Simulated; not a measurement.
A first try at a comparison of functionals at one structure of LaTe, space group Pm-3m, using the Python package of the program (0.2.0).

Contents of `POSCAR_late`:
```text
LaTe
1.0
   3.93609200    0.00000000    0.00000000
   0.00000000    3.93609200    0.00000000
   0.00000000    0.00000000    3.93609200
La Te
1 1
Direct
   0.00000000    0.00000000    0.00000000
   0.50000000    0.50000000    0.50000000
```

`late_xc.py`:
```python
"""One structure of LaTe under several functionals."""

import dft as az
from ase.io import read

atoms = read("POSCAR_late", format="vasp")
xtal = az.Crystal.from_ase(atoms)

job = (
    xtal.calculation()
    .basis(34 * az.Ry)
    .kpoints(spacing=0.26)
    .occupations("fixed")
    .scf(max_iterations=50)
    .forces()
    .stress()
)

rows = []
for value in ["blyp", "r2scan", "revpbe"]:
    data = job.functional(value).run().report
    rows.append((value, data["free_energy_ev"] / len(data["lattice"]["sites"]), data["n_iterations"], sum(data["stress_gpa"][i][i] for i in range(3)) / 3, max(abs(f) for row in data["forces_ev_ang"] for f in row), data["n_kpoints"]))

print("  functional   F/atom (eV)    iterations       P (GPa)  max force (eV/A)      k-points")
for row in rows:
    print(f"{str(row[0]):>12s}  {row[1]:12.5f}  {row[2]:12d}  {row[3]:12.3f}  {row[4]:16.4f}  {row[5]:12d}")
```

```console
$ python late_xc.py
Traceback (most recent call last):
  File "late_xc.py", line 21, in <module>
    data = job.functional(value).run().report
           ~~~~~~~~~~~~~~~~~~~~~~~~~^^
  ...
dft.RefusalError: inconsistent input (scf.occupations.method, magnetization): a σ = 0 step fill (method: fixed, or a smearing width below the step floor) cannot realise an odd electron count (27) without a locked total moment — the per-k integer fill puts the same N_el/2 bands in each spin channel; set magnetization.spin_polarized: true with magnetization.spin_locking.lock_magnetization: hard and an odd magnetization.initial_magnetization (the unpaired electron then fills one channel), or use a smearing method with a finite width, such as fermi_dirac
$ echo $?
1
```
(Library frames cut from the traceback.)

Why does it end like this?

The fault: fixed occupations with an odd electron count and no spin, which leaves one band half filled. The cap on steps that the faulty run carried goes too. The correction:

```diff
--- before
+++ after
@@ -12,4 +12,3 @@
     .kpoints(spacing=0.26)
-    .occupations("fixed")
-    .scf(max_iterations=50)
+    .occupations("cold", width=0.1)
     .forces()
```

With that change:

Output of `python late_xc.py`:
```text
DeckWarning: basis.ecutwfc = 462.593566181796 eV is below the records' recommended 500 eV, and the density's cutoff is lower with it unless basis.ecutrho_ratio is high enough to keep the records' density cutoff: compare with a run at a higher cutoff
  functional   F/atom (eV)    iterations       P (GPa)  max force (eV/A)      k-points
        blyp   -6634.43531             7         4.356            0.0000            20
      r2scan   -6631.40988             7         0.574            0.0000            20
      revpbe   -6623.04514             6         1.355            0.0000            20
```
(Warnings from the package without file and line.)

The cutoff lies under the one recommended for these potentials in some of the runs. Under the recommended cutoff a pressure can be off by several GPa, even in sign. BLYP can be off by several per cent in the lattices of metals, and by several GPa in the pressure at a fixed cell. For a metal this k-point mesh is coarse: on a finer one energies can move by several to tens of meV an atom and pressures by half a GPa or more, differences at one mesh by less. Forces vanish by symmetry here and test nothing. Pressure is positive in compression. The structure comes from a database of computed cells and needn't be a stable or known phase. Total energies of different functionals can't be compared; pressures, moments and gaps at this one structure can.

(Lines on the test bed's own set-up are left out of the output.)
